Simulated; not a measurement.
## Structures of CdAu: which is lowest?

Plane-wave DFT with scalar-relativistic PAW potentials, cutoff 420 eV, Γ-centred meshes chosen by cell and gap, Gaussian smearing with energies taken to zero width. Every cell was relaxed (cell and atoms) in a run of its own, within the symmetry of its start. Functional: PBEsol.

Relaxed structures (starts from databases or built by putting these elements on another compound's sites):
A. Pmma, 4 atoms in the computed cell, a = 4.795 Å, b = 3.051 Å, c = 4.969 Å; sites (symmetry × multiplicity) Cd mm2 × 2, Au mm2 × 2; start: database
B. R-3m, 2 atoms in the computed cell, a = 3.014 Å, c = 13.929 Å; sites (symmetry × multiplicity) Cd -3m × 3, Au -3m × 3; start: built
C. Pm-3m, 2 atoms in the computed cell, a = 3.317 Å; sites (symmetry × multiplicity) Cd m-3m × 1, Au m-3m × 1; start: database

**Question.** Rank them by energy. Could pressure change the order?

**Answer.**
| structure | group | E − E(lowest) (meV/atom) | V (Å³/atom) | gap on mesh (eV) |
| --- | --- | --- | --- | --- |
| A | Pmma | 0.0 | 18.17 | 0.00 |
| C | Pm-3m | 7.1 | 18.25 | 0.00 |
| B | R-3m | 83 | 18.26 | 0.00 |

A is lowest, 7 meV/atom under C. The lowest is also the densest of these, so pressure wouldn't bring one of the others in at first order. Other structures may lie lower than all of these, and vibrations aren't counted.

Spin-orbit coupling is left out, which matters for the bands of heavy elements.

Time and hardware: 3 timed runs behind this (PBEsol cell relaxation; inputs of 2 to 4 atoms) took 20 s to 10 min of wall time each, on one thread of Arm Neoverse V1 (where recorded). Launch command of the longest: `dft run input.yaml --threads 1 --pin off --max-ram 2560MiB --backend cpu --events-out ev --progress --plain --runs-dir out`. Some hosts were shared, so the times are rough. The program was a development build.
